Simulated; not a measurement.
SrMn2As2

Method: r²SCAN, scalar-relativistic; collinear spin; PAW, 500 eV, Γ-centred 8×8×4 mesh, 0.05 eV Gaussian smearing; PAW files: the program's generated set soft_2.

```xyz
5
Lattice="4.2934 0.0000 0.0000 -2.1467 3.7182 0.0000 0.0000 0.0000 7.2748" Properties=species:S:1:pos:R:3 pbc="T T T"
As    2.1467    1.2394    5.3045
As    0.0000    2.4788    1.9703
Mn    2.1467    1.2394    2.7888
Mn    0.0000    2.4788    4.4860
Sr    0.0000    0.0000    0.0000
```

The chain of runs began from a structure of the Materials Project database, expanded in volume; all values here are this work's own. Such entries can be computed or ordered models and not known phases.

Magnetic state: antiferromagnetic, site spin moments Mn 4.07, -4.07 μB.

The cell is relaxed to zero pressure at this level.

The cell has space group P-3m1 (read at 0.01 Å). In it the stress is -0.03, -0.03, 0.04, 0.00, 0.00, 0.00 GPa and the largest force component 0.008 eV/Å. Each change below starts from this cell, without further relaxation. Stress is in GPa, positive in compression, in the order xx, yy, zz, yz, xz, xy; energies are counted from the cell above.

Q: One atom was moved along a Cartesian axis, and these forces appeared. Which atom, and about how far?
| atom | Fx (eV/Å) | Fy | Fz |
| --- | --- | --- | --- |
| As1 | 0.001 | -0.001 | -0.005 |
| As2 | -0.476 | 0.028 | 0.000 |
| Mn3 | 0.317 | -0.035 | 0.013 |
| Mn4 | 0.044 | 0.000 | 0.003 |
| Sr5 | 0.114 | 0.008 | -0.011 |

A: Atom 2 (As) is moved by 0.08 Å along x; the energy changes by 19.0 meV per cell.

Q: A single strain component, atoms carried along, gave the stress 0.09, -0.13, 0.04, -0.43, 0.00, 0.00. Which component, and about how large?

A: An engineering strain of 1 % in yz; the energy changes by 1.5 meV per cell.

Q: All atoms and the cell are disturbed at random:
```xyz
5
Lattice="4.2773 -0.0320 -0.0075 -2.1663 3.7604 -0.0200 -0.0127 -0.0464 7.2669" Properties=species:S:1:pos:R:3 pbc="T T T"
As    2.2621    1.2394    5.0458
As    0.0200    2.5323    1.9521
Mn    2.1046    0.8250    2.7828
Mn   -0.0645    2.8760    4.5420
Sr   -0.1258   -0.1085    0.1561
```
Give the energy change, the stress and the forces.

A: 1922.0 meV per cell; stress -0.48, 15.32, 6.62, 3.09, -0.92, 1.82 GPa. The gap on the mesh goes from 0.41 eV to zero (metallic). Spin moments: Mn 3.62, -3.67 μB.
```
atom  Fx (eV/Å)      Fy      Fz
 As1     -0.226   3.418   2.826
 As2     -0.491  -3.396  -0.424
 Mn3     -0.052   4.119  -0.951
 Mn4      0.117  -4.551  -0.584
 Sr5      0.652   0.410  -0.867
```

The run wasn't fully tested for a lower electronic state. Site moments are of spin, integrated over atomic spheres.

Cost: 4 timed runs behind this (inputs of 5 atoms) needed 95 s to 3.1 min of wall time each, on 4 threads of Arm Neoverse V1. Launch command: `dft run input.yaml --threads 4 --pin off --max-ram 7168MiB --backend cpu --events-out ev --progress --plain --runs-dir out`. The hosts were shared, and the program was a development build.
